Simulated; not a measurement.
MnRh: strain energy, fitted

MnRh, Pm-3m, a = 2.988 Å. The structure is a COD entry; whether it is the stable form wasn't checked. The program: PBEsol, PAW, 420 eV, Γ-centred 18×18×18 mesh on 2 atoms, Gaussian smearing 0.10 eV; collinear spin, largest moment 3.4 μB. Series: equal strain along all axes, cell held, atoms fixed by symmetry; x is the strain in per cent. y is the free energy over the unstrained cell, V0 = 13.334 Å³/atom.

| x (%) | y (meV/atom) |
| --- | --- |
| -6.0 | ? |
| -4.0 | 144.08 |
| -2.0 | 33.20 |
| 0.0 | 0.00 |
| 2.0 | 29.06 |
| 4.0 | 107.94 |
| 6.0 | 224.67 |

Question: Fit y = c2 x² + c3 x³ to the other rows, turn c2 into a modulus, and predict the missing energy.

Answer: Least squares on the rows shown. y = 7.8867 x² − 0.27548 x³. In eV per unit strain² c2 is 78.87; the stiffness is B for this strain (E = 9/2 B V0 ε², shape held): 2 × 78.87 × 160.2 / (9 × 13.334) = 211 GPa. At x = -6.0 the fit asked for gives 343.42 meV/atom. The run gave 350.32 meV/atom, so the fit is 6.90 meV/atom too low, 2 % of the span of the series, against an rms of 0.42 meV/atom on the fitted rows. The row lies outside the fitted range. With a term in x⁴ added, a fit to the same known rows predicts 346.80 meV/atom, which recovers part of the miss; the known rows don't hold the rest.

Only parallel moments were tried here. The moments are parallel here; the real alloy orders antiferromagnetically, with another cell and stiffness.

Timing: 7 of the runs behind this (PBEsol single point; inputs of 2 atoms) took 17 to 26 s of wall time each (median 20 s), on one thread of Arm Neoverse V1 or Arm Neoverse V2. Launch command: `dft run input.yaml --threads 1 --pin off --max-ram 2560MiB --backend cpu --events-out ev --progress --plain --runs-dir out`. The hosts were shared with other jobs. The program was a development build.
